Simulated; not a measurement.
**Calculated Sn-119 Mössbauer parameters for Cd2SnO4**

Cell: a Materials Project structure (computed, not necessarily an observed phase).

```cif
data_Cd2SnO4
_symmetry_space_group_name_H-M 'Fd-3m:1'
_symmetry_Int_Tables_number 227
_cell_length_a 9.3318
_cell_length_b 9.3318
_cell_length_c 9.3318
_cell_angle_alpha 90.000
_cell_angle_beta 90.000
_cell_angle_gamma 90.000
loop_
_atom_site_label
_atom_site_type_symbol
_atom_site_symmetry_multiplicity
_atom_site_Wyckoff_symbol
_atom_site_fract_x
_atom_site_fract_y
_atom_site_fract_z
Cd Cd 16 d 0.1250 0.3750 0.8750
Sn Sn 8 a 0.5000 0.5000 0.0000
O O 32 e 0.3758 0.6242 0.1242
```

One atom of each set is listed; the run and its k-mesh use a cell of 14 atoms with edges of 6.60, 6.60, 6.60 Å.

Level of theory: DFT, r2SCAN, plane waves and PAW, scalar-relativistic, 500 eV cutoff, Γ-centred 5×5×5 k-points, Fermi–Dirac smearing 0.02 eV.

Isomer shifts (against SnO₂) follow from the electron density at the nucleus, δ = α(ρ − ρ₀), with α = 0.093 mm s⁻¹ a₀³ and ρ₀ = 183072.84 a₀⁻³ from a line fitted to 8 measured compounds at this level of theory (rms miss 0.14 mm/s). ΔE_Q = ½eQV_zz(1 + η²/3)^½ with Q = -0.132 b for the 23.9 keV state.

(1) Give the isomer shift and quadrupole splitting of each Sn site.

Results:

(1) 

```json
{"site": "Sn", "atoms": "2", "first shell": "4 O at 2.01 Å", "ρ − ρ₀ (a₀⁻³)": "6.3", "δ (mm/s)": "0.59", "ΔE_Q (mm/s)": "0.00", "η": "–"}
```

The shift of Sn is typical of Sn(IV) in an ionic setting.

At this cell the r2SCAN pressure is -6 GPa, so with r2SCAN the cell would shrink if it were relaxed. The entry's cell may itself be off.

Run time: the run behind this (14 atoms in its input) took 32 s (wall time) on one thread of Intel Xeon Platinum 8259CL (Skylake/Cascade Lake), with a peak memory of 1.2 GiB. Command: `dft run input.yaml --threads 1 --pin off --max-ram 2560MiB --backend cpu --events-out ev --progress --plain --runs-dir out`. The host was shared, and the program was a development build.
